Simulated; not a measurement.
Ti2FeS4 (Heideite):

```
Fe Ti S
1.0
     6.66979   -1.71850    0.00000
     6.66979    1.71850    0.00000
    -2.64731    0.00000    5.33197
Fe Ti S
1 2 4
Direct
  0.00000 0.00000 0.00000
  0.75000 0.75000 0.75000
  0.25000 0.25000 0.25000
  0.12500 0.12500 0.45833
  0.87500 0.87500 0.54167
  0.62500 0.62500 0.95833
  0.37500 0.37500 0.04167
```

Base run:

```yaml
Program: an electronic-structure code
Functional: PBE
Potentials_or_basis: built-in PAW
Cutoff: "420 eV (not typed: the program's choice for these potentials)"
k_mesh: 8 × 8 × 5
Occupations: fermi-dirac, width 0.05 eV
Spin: collinear spin, random start
Starting_moments: "[-2.56, 1.19, 1.18, 0.0, 0.0, 0.0, 0.0] μB"
```

Its results: band gap on the k mesh none (metal or under the smearing width); pressure -4.7 GPa; largest force 0.666 eV/Å.

Q: The run is repeated on the same cell with these changes: spin from collinear spin, random start to no spin polarisation. What comes out?

A: Band gap on the k mesh none (metal or under the smearing width); pressure -9.1 GPa; largest force 0.828 eV/Å.

Caveats: the cell's inner coordinates are idealised or old, which leaves forces on the atoms; a cell with one magnetic atom can't hold antiferromagnetic order, which such compounds often take (some runs).

Run times: of two timed runs behind this (PBE single point; inputs of 7 atoms), the shorter took 11 s of wall time and the longer 71 s, on 4 threads of Intel Xeon Platinum 8175M (Skylake/Cascade Lake). Launch command: `dft run input.yaml --threads 4 --pin off --max-ram 11264MiB --backend cpu --events-out ev --progress --plain --runs-dir out`. The hosts were shared, and the program was a development build.
